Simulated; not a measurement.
## Hf2Cd under changes of volume

One of the cells (21.519 Å³/atom); the others are scaled copies at fixed shape and fractional positions:

```
Hf Cd
1.0
    -1.53125    1.53125    6.88326
     1.53125   -1.53125    6.88326
     1.53125    1.53125   -6.88326
Hf Cd
2 1
Direct
  0.32796 0.32796 0.00000
  0.67204 0.67204 0.00000
  0.00000 0.00000 0.00000
```

The cell comes from a database or a generator and needn't be the stable form of this composition.

- Program: an electronic-structure code
- Functional: PBE
- Potentials or basis: built-in PAW
- Cutoff: 420 eV (not typed: the program's choice for these potentials)
- k mesh: 12 × 12 × 12
- Occupations: fermi-dirac, width 0.05 eV
- Spin: no spin polarisation

```tsv
volume (Å³/atom)	energy over the lowest point (meV/atom)	pressure (GPa)	largest force (eV/Å)
20.228	48.57	9.5	0.375
20.658	26.66	6.8	0.252
21.089	?	?	?
21.519	2.99	2.2	0.026
21.949	0.00	0.1	0.076
22.380	2.18	-1.7	0.173
22.810	9.06	-3.4	0.265
```

Task: What does the run at 21.089 Å³/atom give?

Result: Energy over the lowest point 11.68 meV/atom; pressure 4.4 GPa; largest force 0.136 eV/Å.

Worked out: A Birch-Murnaghan fit of order 3 (a polynomial in V^(-2/3)) to the other rows has its minimum at 21.98 Å³/atom with B0 = V·E''(V) = 98 GPa and B' = 4.0 at fixed shape and positions, which overstates the stiffness. It gives 11.66 meV/atom at 21.089 Å³/atom, against the run's 11.68, and -dE/dV = 4.4 GPa, against 4.4.

Energies are extrapolated to zero smearing.

Timing: 7 timed runs behind this (PBE single point; inputs of 3 atoms) took 8.8 to 18 s of wall time each (median 12 s), on 2 threads of AMD EPYC 7R43 (Zen 3). Launch command: `dft run input.yaml --threads 2 --pin off --max-ram 5120MiB --backend cpu --events-out ev --progress --plain --runs-dir out`. The hosts were shared, so the times are rough. The program was a development build.
